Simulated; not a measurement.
Crystal: InCo3N.

```
In Co N
1.0
     3.82710    0.00000    0.00000
     0.00000    3.82710    0.00000
     0.00000    0.00000    3.82710
In Co N
1 3 1
Direct
  0.00000 0.00000 0.00000
  0.00000 0.50000 0.50000
  0.50000 0.00000 0.50000
  0.50000 0.50000 0.00000
  0.50000 0.50000 0.50000
```

The cell comes from a database or a generator and needn't be the stable form of this composition.

Base run:

* Program: an electronic-structure code
* Functional: PBEsol
* Potentials or basis: built-in PAW
* Cutoff: 420 eV
* Density cutoff: 1680 eV
* k mesh: 5 × 5 × 5
* Occupations: fermi-dirac, width 0.05 eV
* Spin: collinear spin, ferromagnetic start
* Starting moments: [0.0, 2.0, 2.0, 2.0, 0.0] μB

Its results: band gap on the k mesh none (metal or under the smearing width); pressure -6.1 GPa; net moment 2.62 μB per cell; site moments In -0.03; Co +0.83; N +0.09 μB.

Problem. The run is repeated on the same cell with these changes: k mesh from 5 × 5 × 5 to 7 × 7 × 7; occupations from fermi-dirac, width 0.05 eV to gaussian, width 0.1 eV. What comes out?

Solution. Band gap on the k mesh none (metal or under the smearing width); pressure -5.9 GPa; net moment 2.72 μB per cell; site moments In -0.03; Co +0.87; N +0.10 μB.

Caveats: the PAW data sets come from PBE, with cores solved anew for the run's functional, which leaves a small shift of forces and pressure.

Not every run made on this cell is shown here.

Wall times with 5 atoms in the input: PBEsol single point, 8.4 s on one thread of Intel Xeon at 2.3 GHz; PBEsol band structure, 11 s on 2 threads of Arm Neoverse V1. The times give a sense of scale, and aren't a controlled comparison. The hosts were shared, so the times are rough. The program was a development build.
